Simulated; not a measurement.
## LiPb under changes of volume

One of the cells (21.844 Å³/atom); the others are scaled copies at fixed shape and fractional positions:

```
Pb Li
1.0
     3.52200    0.00000    0.00000
     0.00000    3.52200    0.00000
     0.00000    0.00000    3.52200
Pb Li
1 1
Direct
  0.00000 0.00000 0.00000
  0.50000 0.50000 0.50000
```

* Program: an electronic-structure code
* Functional: PBE
* Potentials or basis: built-in PAW
* Cutoff: 420 eV (not typed: the program's choice for these potentials)
* k mesh: 8 × 8 × 8
* Occupations: fermi-dirac, width 0.05 eV
* Spin: no spin polarisation

| volume (Å³/atom) | energy over the lowest point (meV/atom) | pressure (GPa) |
| --- | --- | --- |
| 20.534 | ? | ? |
| 20.971 | 17.55 | 3.3 |
| 21.407 | 9.92 | 2.4 |
| 21.844 | 4.59 | 1.6 |
| 22.281 | 1.35 | 0.8 |
| 22.718 | 0.00 | 0.2 |
| 23.155 | 0.37 | -0.4 |

**Question.** What does the run at 20.534 Å³/atom give?

**Answer.** Energy over the lowest point 27.69 meV/atom; pressure 4.2 GPa.

Worked out: A Birch-Murnaghan fit of order 3 (a polynomial in V^(-2/3)) to the other rows has its minimum at 22.84 Å³/atom with B0 = V·E''(V) = 32 GPa and B' = 4.2. It gives 27.75 meV/atom at 20.534 Å³/atom, against the run's 27.69, and -dE/dV = 4.2 GPa, against 4.2.

Energies are extrapolated to zero smearing.

Timing: 7 timed runs behind this (PBE single point; inputs of 2 atoms) took 0.85 to 1.1 s of wall time each (median 0.93 s), on 2 threads of Intel Xeon Platinum 8259CL (Skylake/Cascade Lake). Launch command: `dft run input.yaml --threads 2 --pin off --max-ram 5120MiB --backend cpu --events-out ev --progress --plain --runs-dir out`. The hosts were shared, and the program was a development build.
